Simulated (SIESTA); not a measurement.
Runs of SIESTA 5.4.2 on TaC. The structure is cubic, space group Fm-3m (No. 225). Conventional cell: a = 4.446 Å, b = 4.446 Å, c = 4.446 Å, α = 90.00°, β = 90.00°, γ = 90.00°. Around Ta (site symmetry m-3m) lie 6 C at 2.22 Å. C (site symmetry m-3m) is surrounded by 6 Ta at 2.22 Å. 

| task | level | potentials or basis | spin | cell | k mesh | optimiser | force tolerance | energy shift | gap on the mesh (eV) | pressure (GPa) | V0 of scaled cells (Å³/atom) | relaxed volume (Å³/atom) | B0 (GPa) |
| --- | --- | --- | --- | --- | --- | --- | --- | --- | --- | --- | --- | --- | --- |
| relaxation of cell and atoms | PBE | PseudoDojo 0.4 standard (PBE files), TZP (energy shift 0.002 Ry) | off | relaxed | 10 × 10 × 10 | CG | 0.04 eV/Å | 0.002 Ry | none | 0.0 | - | 11.26 | - |
| equation of state | PBE | PseudoDojo 0.4 standard (PBE files, fully relativistic), DZP (energy shift 0.002 Ry) | non-collinear, zero start, SOC | as given | 8 × 8 × 8 | - | - | 0.002 Ry | - | - | 11.24 | - | (a) |
| relaxation of cell and atoms | PBEsol | PseudoDojo 0.4 standard (PBEsol files), DZP (energy shift 0.002 Ry) | off | relaxed | 10 × 10 × 10 | Broyden | 0.04 eV/Å | 0.002 Ry | none | 0.0 | - | (b) | - |
| equation of state | PBE | PseudoDojo 0.4 standard (PBE files), TZDP (energy shift 0.01 Ry) | off | as given | 10 × 10 × 10 | - | - | 0.01 Ry | - | - | 11.15 | - | 325 |

Alike in all rows: smearing fermi-dirac 0.05 eV; grid cutoff 800 Ry.

Task: Estimate the missing entries.

Result: (a) 339; (b) 11.05.

Caveats: semicore shells carry a single zeta, which can move pressures by several GPa and volumes by a few percent; the basis of atomic orbitals isn't converged, which shifts pressures, moduli and gaps.

A k mesh can miss the band edges, and rows without SOC leave out spin-orbit coupling on Ta.

A gap of «none» marks a metal or a gap under the smearing width.

Wall times with 2 atoms in the input: PBEsol cell relaxation, 3.6 min; PBE cell relaxation, 8.5 min; PBE equation of state, 11 min; PBE equation of state with spin-orbit coupling, 33 min. They ran on one thread of Arm Neoverse V1. This isn't a like-for-like benchmark. The hosts were shared with other jobs, which can slow a run.
